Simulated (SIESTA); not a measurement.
The system is In2Te3.

```
CELL_PARAMETERS angstrom
-2.23709 6.70678 3.22436
2.23709 -6.70678 3.22436
2.23709 6.70678 -3.22436
ATOMIC_POSITIONS crystal
Te 0.37098 0.02343 0.34755
Te 0.97318 0.97318 0.00000
Te 0.67588 0.02343 0.65245
In 0.07875 0.24005 0.83869
In 0.40136 0.24005 0.16131
```

The cell is a database's computed one.

Base run:

```yaml
Program: SIESTA 5.4.2
Functional: vdW-DF-cx
Potentials_or_basis: PseudoDojo 0.4 standard (PBE files)
Basis: DZP (energy shift 0.003 Ry; two zetas on semicore shells)
Grid_cutoff: 500 Ry
Energy_shift: 0.003 Ry
k_mesh: 7 × 7 × 7
Occupations: fermi-dirac, width 0.05 eV
Spin: no spin polarisation
```

Its results: band gap on the k mesh none (metal or under the smearing width); pressure -1.2 GPa; largest force 0.147 eV/Å.

**Question.** The run is repeated on the same cell with these changes: functional from vdW-DF-cx to BLYP. What comes out?

**Answer.** Band gap on the k mesh none (metal or under the smearing width); pressure 2.4 GPa; largest force 0.356 eV/Å.

Caveats: the potentials were made for another functional, which shifts forces and pressure; spin-orbit coupling is left out, which moves the levels of the heavy elements; the basis of atomic orbitals isn't converged, which shifts pressures, moduli and gaps.

Wall-clock times with 5 atoms in the input: BLYP band structure, 94 s; vdW-DF-cx band structure, 2.5 min. They ran on one thread of Intel Xeon 6975P-C (Granite Rapids). Launch command: `siesta < In2Te3.fdf > In2Te3.out 2>&1`. This isn't a like-for-like benchmark. The hosts were shared with other jobs.
